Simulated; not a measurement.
# LiVS2 (P-3m1): bands and what follows from them, part 2 of 2

Aim: the bands of LiVS2 (P-3m1) near the Fermi level, with what follows from them: the Fermi surface and transport coefficients.

DFT PBE, scalar-relativistic, plane waves, PAW. The steps go on from the part before.

**3. States of the whole zone by energy, transport at constant relaxation time**

Input file input.yaml:

```yaml
crystal:
  lattice:
    - [3.4325457802, 0.0, 0.0]
    - [-1.7162728901, 2.9726718453, 0.0]
    - [0.0, 0.0, 5.9526753105]
  atoms:
    - { symbol: Li, position: [0.0, 0.0, 0.5] }
    - { symbol: V, position: [0.0, 0.0, 0.0], spin: 1.77 }
    - { symbol: S, position: [0.3333333333, 0.6666666667, 0.2339805344] }
    - { symbol: S, position: [0.6666666667, 0.3333333333, 0.7660194656] }
basis:
  ecutwfc: 420
  ecutrho_ratio: 4
kpoints:
  mp_grid: { grid: [12, 12, 6] }
hamiltonian:
  xc: pbe
scf:
  occupations: { method: gaussian, width: 0.05 }
  lower_state_search: "off"
output:
  forces: true
  stress: true
  eigenvalues: true
  populations: true
  states_by_energy: { minimum_broadening: 0.05 }
magnetization:
  spin_polarized: true
checkpoint:
  read: start.run
  write: ck
  compress: false
  write_wavefunctions: false
  write_every: 100000
```

start.run is the folder with the converged state of an earlier run on this cell.

The run is started by

```console
$ dft run input.yaml --threads 4 --pin off --max-ram 9216MiB --backend cpu --events-out ev --progress --plain --runs-dir out
```

Output:

```text
Warning: RAYON_NUM_THREADS=4 ignored (pool sized by the plan → 4); use --threads N
Engine: dft, aarch64-unknown-linux-gnu
Pseudopotentials: kind: paw
Pseudopotential: Li, paw, valence charge 3, recommended cutoff 420 eV (normal), Li.paw
Pseudopotential: V, paw, valence charge 13, recommended cutoff 420 eV (normal), V.paw
Pseudopotential: S, paw, valence charge 6, recommended cutoff 420 eV (normal), S.paw
Functional definition: PBE
  parameter kappa = 0.804
  parameter beta = 0.06672455060314922
  exchange = pbe_x(kappa = kappa, mu = beta*pi^2/3)
  correlation = pbe_c(beta = beta)
Crystal: 4 atoms, lattice volume = 60.740 Å³
Basis set: ecut = 420 eV, 1159 PW (Γ), exchange–correlation on 48×48×80 points (8 copies of the dense FFT grid, shifted against one another)
Bands: 19, of which v1, the nominal top of the filled ones, is band 14 counted from 1 (13 counted from 0)
Symmetry: 12 space group operations
Space group: P-3m1 (ITA 164), of the structure as read, at distance tolerance 3.9e-5 Å
Magnetic group: BNS 164.85 (UNI 1315), of the structure as read, at distance tolerance 3.9e-5 Å
k-points: 100 of 864
Non-local potential: Li, projectors of the file, l = 0: 3, l = 1: 2, l = 2: 1
Non-local potential: V, projectors of the file, l = 0: 3, l = 1: 2, l = 2: 3, l = 3: 1
Non-local potential: S, projectors of the file, l = 0: 2, l = 1: 2, l = 2: 2
PAW form: soft (Blöchl's): semilocal exchange-correlation on the pseudo side does not see the compensation charge
PAW one-centre angular grid: Li, 110 points (default); XC on 64 Gauss nodes
PAW one-centre angular grid: V, 590 points (default); XC on 64 Gauss nodes
PAW one-centre angular grid: S, 110 points (default); XC on 64 Gauss nodes
Initial density: read from a saved state, or passed on in memory by an earlier SCF of this step, an earlier step, the calling program or the single point that the run made first
Stability of the state it starts from, as read at its close in the collinear treatment: not read negative (Ritz values of 1 − χ₀K, real part plus size of imaginary part, from 1.1 to 2.9, by its mixing steps under the symmetry group of the SCF that read it); its run was given moments
Starting moments: Σ|m| = 1.77 μB on 1 of 4 sites; this step starts from the density that it was given
Initial wavefunctions: pseudopotential atomic-orbital guess
Functional: x = pbe(κ = 0.804, μ = 0.2195149727645171), c = pbe(β = 0.06672455060314922)
iter 1 solved again at ethr=1.80e-7 eV; its pass at ethr=3.10e-3 eV (dr2=5.03e-5 eV) is discarded
SCF iter   1: F=—  HF=-4925.605251 eV  |F-HF|=—  |Δ(HF+E_count)|=         —  Δρ=3.18e-7 (↑2.95e-7 ↓3.18e-7)  dr2=1.49e-10  dr2_m=2.74e-12  M=1.960 μB ∫|m|=2.086 μB  β_m=0.30  ethr=1.80e-7  ⟨swp⟩=3.0  Hψ=27076  notcnv=0
eigensolver tolerance schedule: the retry pair's looser diagonalisation over-reported the residual by 336871.37 of it (diagonalisation noise at an unbounded share of the residual, at the tolerance the schedule requests for it); recorded, not acted on — ethr = c·dr2/N_el stays at c = 1.0e-1
preconditioner: auto → Kerker (q_TF=auto, 2.398 Å⁻¹)  [metal: Δε(μ)=0.005 eV  Ē_g=7.991 eV  σ=0.050 eV  W_gap=0.05  n_scr=22 (ndim 8)  ℏωp=20.2 eV  f_vac=0.000  D(μ)=3.77/eV (n_scr^D=36)]
spin=Collinear: Kerker preconditioning applied to the charge; magnetization (m = ρ↑ − ρ↓) channel mixes plain (no charge-response kernel on spin).
SCF iter   2: F=-4925.605251 eV  HF=-4925.605251 eV  |F-HF|=8.19e-12  |Δ(HF+E_count)|=   2.87e-8  Δρ=7.14e-8 (↑7.14e-8 ↓4.35e-8)  dr2=6.81e-12  dr2_m=1.88e-13  M=1.960 μB ∫|m|=2.086 μB  ethr=1.00e-12  ⟨swp⟩=5.8  Hψ=14655  notcnv=0
SCF 1 converged in 2 iterations: F = -4925.605251 eV  dr2 = 6.81e-12
NSCF: frozen V_eff on 8 k-points
SCF converged after 2 iterations
Magnetization: 1.9595 μB (14.9798 up, 13.0202 down)
Absolute magnetization: 2.0866 μB (∫|ρ↑−ρ↓|, with the PAW one-centre terms)
Spin contamination: 0.0271 ħ² per cell (⟨S²⟩ above its minimum at these occupations)
Per-site moments (μB) at R_I (Å): [(0.008030591501928168, 1.0464025161793764), (1.612402153987134, 0.9991850983117886), (-0.01078223207579752, 0.9991850983117886), (-0.010782232075797343, 0.9991850983117886)]
Free energy (F): -4925.605251 eV
Harris-Foulkes:  -4925.605251 eV  (|F-HF|=8.19e-12)
Internal energy: -4925.600535 eV  (E = F + TS)
E sigma→0 (E₀):  -4925.602893 eV
Entropy (-TS):   -0.004716 eV (-1.179 meV/atom)
Fermi energy:    9.034825 eV
--- Per-component energies (eV) ---
  E_band       = -297.549245
  E_kinetic    = 574.378438
  E_local      = -1937.937564  (includes V_loc(G=0)·N_el)
  E_nonlocal   = -20.579386
  E_hartree    = 832.168714
  E_xc         = -337.006950
  E_vxc        = -356.217635  (∫ρ·V_xc dr)
  E_paw        = -2335.440714  (= ΣΔE_a)
  E_vpaw       = -221.530677  (= ΣTr[D̂ρ^β])
  E_aug_tail   = 0.000287  (compensation charges beyond the density's cutoff)
  E_ewald      = -1701.183359
  E_smearing   = -0.004716  (= −TS)
  E_closure    = 0.000000  (closes the sum)
  Σ components = -4925.605251   (vs F -4925.605251, Δ=0.00e0)
--- Forces (eV/Å), atoms counted from 1 ---
  atom   1  Li     0.00000000     0.00000000     0.00000000
  atom   2  V     -0.00000000    -0.00000000     0.00000000
  atom   3  S      0.00000000     0.00000000     0.01594748
  atom   4  S      0.00000000    -0.00000000    -0.01594748
  max |Σ_I F_I| component: 1.39e-17 eV/Å
--- Stress (GPa, compression-positive) ---
        2.764732       0.000000      -0.000000
        0.000000       2.764732       0.000000
       -0.000000       0.000000       2.736239
  P = ⅓ Tr σ = 2.7552 GPa (27.552 kbar)
--- Band table (eV; the first three rows and the last of 200) ---
  k-point 0 ↑: bands = ["-56.3112", "-36.9747", "-30.2085", "-30.1181", "-30.1181", "-5.5079", "-4.0542", "2.6772", "5.4945", "5.4945", "7.5698", "8.0631", "8.0631", "8.1232", "8.1232", "8.3277", "11.2854", "11.2854", "13.6051"]
  k-point 1 ↑: bands = ["-56.3112", "-36.9748", "-30.2084", "-30.1181", "-30.1181", "-5.4614", "-4.1392", "2.8910", "5.4997", "5.4997", "6.9959", "8.0508", "8.0508", "8.1099", "8.1099", "8.6026", "11.3291", "11.3291", "13.6439"]
  k-point 2 ↑: bands = ["-56.3112", "-36.9748", "-30.2084", "-30.1181", "-30.1181", "-5.3491", "-4.3256", "3.4306", "5.5101", "5.5101", "6.0772", "8.0344", "8.0344", "8.0751", "8.0751", "8.8179", "11.4189", "11.4189", "13.9462"]
  k-point 99 ↓: bands = ["-54.5502", "-36.9674", "-28.5908", "-28.3634", "-28.3634", "-3.6220", "-3.6220", "3.8385", "3.8385", "4.0320", "5.0662", "5.9920", "5.9920", "10.2322", "10.6467", "10.6467", "11.9185", "11.9185", "14.6693"]
--- Löwdin populations: 4 sites ---
  site symbol       q [e]    m [muB]
     0     Li      2.3619     0.0059
     1      V     12.2410     1.9840
     2      S      6.5915    -0.0368
     3      S      6.5915    -0.0368
  spilling = 0.007642 (of n_electrons = 28.000000)
```

Wall time 2.6 min (4 threads of Arm Neoverse V2, shared host); peak memory 1.2 GiB.

In short: volume 15.185 Å³/atom, pressure 2.76 GPa, a metal on this mesh, spin moments in the atoms' spheres V 1.61 μB.

A script then sums the file of states by energy over Fermi windows, for rigid-band transport at a constant relaxation time τ. Negative carriers are holes, and the chemical potential counts from the run's Fermi level:

```
T (K)  electrons added (10¹⁹ cm⁻³)  chemical potential (eV)  σ/τ xx (10²⁰/Ω m s)  Seebeck xx (μV/K)  Seebeck zz (μV/K)  Lorenz xx (10⁻⁸ V²/K²)
  600                            0                    0.008                0.662                -15                -12                    2.78
  600                            1                    0.008                0.662                -15                -12                    2.78
  600                           -1                    0.008                0.662                -15                -12                    2.78
  600                           10                    0.010                0.663                -15                -12                    2.78
  600                          -10                    0.007                0.661                -15                -12                    2.77
  600                          100                    0.024                0.672                -18                -11                    2.82
  600                         -100                   -0.007                0.656                -12                -14                    2.72
  900                            0                    0.009                0.696                -31                -22                    2.70
  900                            1                    0.009                0.696                -31                -22                    2.70
  900                           -1                    0.009                0.696                -31                -22                    2.70
  900                           10                    0.010                0.698                -31                -21                    2.71
  900                          -10                    0.007                0.695                -31                -22                    2.70
  900                          100                    0.025                0.712                -33                -18                    2.72
  900                         -100                   -0.008                0.683                -30                -26                    2.68
```

**4. What came out**

This closing draws on all 2 parts.

```
                               quantity                                                  value
       Fermi-surface area, spins summed                                              10.35 Å⁻²
resistivity × mean free path, xx and zz                                2.97, 2.92 × 10⁻¹⁵ Ω m²
                  largest S²σ/τ along x  at 900 K with 100 × 10¹⁹ cm⁻³ electrons, S = -33 μV/K
```

What this shows: On the fine mesh the Fermi surface has sheets from 3 bands. The area isn't converged in the mesh. Among the cases computed, S²σ/τ along x is largest at 900 K for electron doping of 100 × 10¹⁹ cm⁻³. That is the edge of the range tried, not a located peak. The bands are those of the fully ordered magnet at every temperature, also above its ordering point.
